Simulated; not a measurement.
**What moves the field gradients of Ge2Pt?**

Cell of run 1: a COD entry, its atoms then relaxed with PBE in this cell.

Space group Pnnm (No. 58); a = 5.7790, b = 6.1970, c = 2.9140 Å.

| site | Wyckoff | site symmetry | x | y | z |
| --- | --- | --- | --- | --- | --- |
| Ge | 4g | ..m | 0.1657 | 0.6281 | 0.0000 |
| Pt | 2a | ..2/m | 0.0000 | 0.0000 | 0.0000 |

One atom of each set is listed.

All runs are DFT with the program (plane waves and PAW, scalar-relativistic unless spin–orbit coupling is named, Γ-centred meshes, Fermi–Dirac smearing where given) in this cell.

Run 1: PBE, atoms relaxed; 420 eV, 8×8×16 k-points, smearing 0.05 eV.
Run 2: r2SCAN, at the relaxed atoms; 500 eV, 8×8×16 k-points, smearing 0.05 eV.
Run 3: PBE with spin–orbit coupling, at the relaxed atoms; 420 eV, 8×8×16 k-points, smearing 0.05 eV.
Run 4: LDA, at the relaxed atoms; 420 eV, 8×8×16 k-points, smearing 0.05 eV.
Run 5: PBEsol, at the relaxed atoms; 420 eV, 8×8×16 k-points, smearing 0.05 eV.

(1) What does each run give, and what moves the gradients most?

Results:

(1) 

| run | Ge V_zz (η) | Pt V_zz (η) |
| --- | --- | --- |
| 1 | 9.64 (0.61) | 15.15 (0.42) |
| 2 | 10.36 (0.55) | 18.00 (0.35) |
| 3 | 9.58 (0.60) | 16.49 (0.38) |
| 4 | 9.57 (0.64) | 14.84 (0.44) |
| 5 | 9.55 (0.63) | 15.06 (0.43) |

V_zz in 10²¹ V/m². Against run 1, the gradient tensors on these sites move by at most 2.86 in run 2 (Pt), 1.35 in run 3 (Pt), 0.32 in run 4 (Pt), 0.18 in run 5 (Pt). Taken one at a time, the functional (between the two that differ most) moves the tensors on these sites by up to 3.16 (largest principal value of the change, on Pt), spin–orbit coupling by 1.35 (Pt).

With these PAW files V_zz is typically within 2 to 3 % of all-electron values, but misses above 10 % occur on Pt. In runs 1, 2, 3, 4, 5 there is no gap above 0.1 eV, so the gradients can move by 10 % or more with the k-mesh. The cell isn't the equilibrium one in runs 1, 3 (calculated pressure 6, 6 GPa), and the entry's cell may itself be off.

Timing: 5 timed runs behind this (inputs of 6 atoms) needed 24 s to 3.5 min of wall time each (median 51 s), on one thread of AMD EPYC 9R45 (Zen 5). Launch command: `dft run input.yaml --threads 1 --pin off --max-ram 3072MiB --backend cpu --events-out ev --progress --plain --runs-dir out`. The hosts were shared, so the times are rough. The program was a development build.
